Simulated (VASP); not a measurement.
# WO2 under changes of volume

One of the cells (11.122 Å³/atom); the others are scaled copies at fixed shape and fractional positions:

```
W O
1.0
     4.89219    0.00000    0.00000
     0.00000    4.89219    0.00000
     0.00000    0.00000    2.78834
W O
2 4
Cartesian
  2.4461 2.4461 1.3942
  0.0000 0.0000 0.0000
  3.9137 0.9784 1.3942
  3.4245 3.4245 0.0000
  0.9784 3.9137 1.3942
  1.4677 1.4677 0.0000
```

- Program: VASP 6.6.1
- Functional: PBE
- Potentials or basis: VASP PAW PBE potentials, release 64 (W_sv, O)
- Cutoff: 520 eV
- k mesh: 6 × 6 × 10
- Occupations: fermi-dirac, width 0.05 eV
- Spin: no spin polarisation

```tsv
volume (Å³/atom)	energy over the lowest point (meV/atom)	pressure (GPa)	largest force (eV/Å)
10.250	?	?	?
10.468	138.78	39.6	4.554
10.686	90.55	30.9	4.184
11.122	26.86	15.9	3.510
11.341	9.30	9.5	3.203
11.559	0.00	3.8	2.914
```

What does the run at 10.250 Å³/atom give?

Energy over the lowest point 199.53 meV/atom; pressure 49.3 GPa; largest force 4.948 eV/Å.

Worked out: A Birch-Murnaghan fit of order 3 (a polynomial in V^(-2/3)) to the other rows has its minimum at 11.72 Å³/atom, just outside them, with B0 = V·E''(V) = 272 GPa and B' = 4.6 at fixed shape and positions, which overstates the stiffness. It gives 199.64 meV/atom at 10.250 Å³/atom, against the run's 199.53, and -dE/dV = 49.7 GPa, against 49.3.

Energies are extrapolated to zero smearing.

Caveats: forces of over 1 eV/Å show positions far from the minimum, so gaps and moduli don't describe the material at rest.

Cost: 6 timed runs behind this (PBE equation of state; inputs of 6 atoms) took 2.6 to 4.1 min of wall time each (median 3.2 min), on one MPI rank of AMD EPYC 7R43 (Zen 3). Launch command: `mpirun -np 1 vasp_std > vasp.out`. The hosts were shared, so the times are rough.
